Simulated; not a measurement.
Level of theory: DFT PBE, scalar-relativistic, plane waves, PAW. Settings: cutoff 420 eV, Γ-centred meshes spaced at most about 0.3 Å⁻¹, and about 0.25 Å⁻¹ or finer for metals (2π included), Gaussian smearing. Spin is collinear in cells that carry moments; the others ran without spin or lost their moments.

All energies are static (0 K, no zero-point motion).

Compare these two cells of Ti₃Al, each relaxed at this level.

A. (no moments)

```xyz
8
Lattice="5.7553 0.0000 0.0000 -2.8777 4.9842 0.0000 0.0000 0.0000 4.6543" Properties=species:S:1:pos:R:3 pbc="T T T"
Ti    4.2898    0.8461    1.1636
Ti    1.4122    4.1381    3.4907
Ti    2.8777    3.2920    1.1636
Ti   -1.4122    4.1381    3.4907
Ti    1.4655    0.8461    1.1636
Ti    0.0000    1.6922    3.4907
Al    0.0000    3.3228    1.1636
Al    2.8777    1.6614    3.4907
```

B. (parallel moments up to 0.5 μB)

```xyz
4
Lattice="0.0000 3.2306 3.2306 3.2306 0.0000 3.2306 3.2306 3.2306 0.0000" Properties=species:S:1:pos:R:3 pbc="T T T"
Al    3.2306    3.2306    3.2306
Ti    4.8459    4.8459    4.8459
Ti    1.6153    1.6153    1.6153
Ti    0.0000    0.0000    0.0000
```

Question: Which would you expect to be lower, and how large is the difference?

Answer: A is lower, by 121 meV/atom. A has the Ni3Sn (D0_19) type, space group P6_3/mmc (No. 194), 16.7 Å³/atom and no gap on its mesh; B has the BiF3 (D0_3) type, space group Fm-3m (No. 225), 16.9 Å³/atom and no gap. Counting all near atoms (those within 1.25 times the shortest distance at each site; a plus sign parts nearer from farther groups), A has Ti 12, Al 12 and B has Ti 8+6, Al 8+6. Their magnetic states differ too. Origin: A, reached from a cell as deposited in COD, among other starts; B, reached from a Materials Project cell.

Another magnetic order may lie lower.

The preference for A agrees with experiment, where the ordered hexagonal α₂ phase is the low-temperature form of Ti₃Al. Al has only Ti among its near neighbours in both cells, so avoidance of Al–Al contacts can't explain the gap. The volumes, 16.7 and 16.9 Å³/atom, are also too close for density to be a likely cause. What separates the two is mainly the parent lattice, close-packed hexagonal in A and body-centred cubic in B. With few d electrons per atom, Ti itself favours the hexagonal lattice at low temperature, and the Ti-rich compound probably inherits this through its d-band energy.

The weak moments in B suggest a high density of states at the Fermi level, a common sign of an unfavourable band structure. Spin polarisation should lower B's energy relative to its own non-magnetic state, so it is unlikely to be the source of A's advantage. The comparison doesn't show whether B is a true local minimum or would shear towards a close-packed structure once its cubic symmetry is broken.
